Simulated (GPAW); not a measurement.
The system is Pb.

```
Pb
1.0
    -1.97966    1.97966    1.97966
     1.97966   -1.97966    1.97966
     1.97966    1.97966   -1.97966
Pb
1
Direct
  0.00000 0.00000 0.00000
```

This isn't the form of Pb at room conditions, which is fcc.

```yaml
Program: GPAW 26.7.0
Task: relaxation of cell and atoms
Functional: PBEsol
Dispersion: D3(BJ)+ATM
Potentials_or_basis: PAW data sets generated in the run's folder for this functional
Cutoff: 600 eV
Basis: pw
k_mesh: 9 × 9 × 9
Occupations: fermi-dirac, width 0.05 eV
Spin: no spin polarisation
```

At the start: pressure -4.4 GPa; volume 31.03 Å³/atom.

Task: Where does the relaxation end?

Result: Over 4 steps the energy falls by 44.2 meV/atom and the volume is 28.12 Å³/atom (-9.4 %); space group Im-3m (No. 229, to 0.05 Å).

The path:
```tsv
step	energy change (eV)	largest force (eV/Å)	pressure (GPa)	volume (Å³)
1	0.0000	0.0000	-4.35	31.03
2	-0.0259	0.0000	-3.01	29.93
3	-0.0438	0.0000	0.53	27.84
4	-0.0442	0.0000	-0.05	28.12
```

Final structure:
```yaml
crystal:
  lattice:
    - [-1.91570, 1.91570, 1.91570]
    - [1.91570, -1.91570, 1.91570]
    - [1.91570, 1.91570, -1.91570]
  atoms:
    - { symbol: Pb, position: [0.00000, 0.00000, 0.00000] }
```

Caveat: the real-space grid changes only in steps as the cell moves; pairwise dispersion overbinds metals, which lowers pressure and volume.

Cost: the GPAW run behind this took 19 s of wall time on one thread of Intel Xeon 6975P-C (Granite Rapids). The host was shared with other jobs, which can slow a run.
